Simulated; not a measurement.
Crystal: NiS (Millerite).

```
Ni S
1.0
     4.80950    2.77677    1.04997
    -4.80950    2.77677    1.04997
     0.00000   -5.55353    1.04997
Ni S
3 3
Direct
  0.26362 0.00019 0.00019
  0.00019 0.00019 0.26362
  0.00019 0.26362 0.00019
  0.39160 0.72880 0.72880
  0.72880 0.72880 0.39160
  0.72880 0.39160 0.72880
```

Base run:

```yaml
Program: an electronic-structure code
Functional: PBE
Potentials_or_basis: built-in PAW
Cutoff: "420 eV (not typed: the program's choice for these potentials)"
k_mesh: 8 × 8 × 8
Occupations: fermi-dirac, width 0.05 eV
Spin: collinear spin, ferromagnetic start
Starting_moments: "[1.5, 1.5, 1.5, 0.0, 0.0, 0.0] μB"
Fixed_moment: 4.5 μB
```

Its results: pressure 7.0 GPa; site moments Ni +1.04; S +0.30 μB; largest force 0.348 eV/Å.

Q: After a change of settings the same cell gave: pressure -0.1 GPa; site moments Ni +0.37; S +0.09 μB; largest force 0.066 eV/Å. Which change was it?
A. fixed moment from 4.5 μB to 0.8 μB; moments at the start from [1.5, 1.5, 1.5, 0.0, 0.0, 0.0] to [0.27, 0.27, 0.27, 0.0, 0.0, 0.0]
B. fixed moment from 4.5 μB to 2.2 μB; moments at the start from [1.5, 1.5, 1.5, 0.0, 0.0, 0.0] to [0.73, 0.73, 0.73, 0.0, 0.0, 0.0]
C. fixed moment from 4.5 μB to 1.5 μB; moments at the start from [1.5, 1.5, 1.5, 0.0, 0.0, 0.0] to [0.5, 0.5, 0.5, 0.0, 0.0, 0.0]
D. fixed moment from 4.5 μB to 3 μB; moments at the start from [1.5, 1.5, 1.5, 0.0, 0.0, 0.0] to [1.0, 1.0, 1.0, 0.0, 0.0, 0.0]

A: C.

Caveats: the total moment is fixed, so each spin has its own Fermi level; the thresholds are loose for stress.

Run times: 7 timed runs behind this (PBE single point; inputs of 6 atoms) took 36 to 50 s of wall time each (median 37 s), on 2 threads of Arm Neoverse V1. Launch command: `dft run input.yaml --threads 2 --pin off --max-ram 5632MiB --backend cpu --events-out ev --progress --plain --runs-dir out`. The hosts were shared with other jobs. The program was a development build.
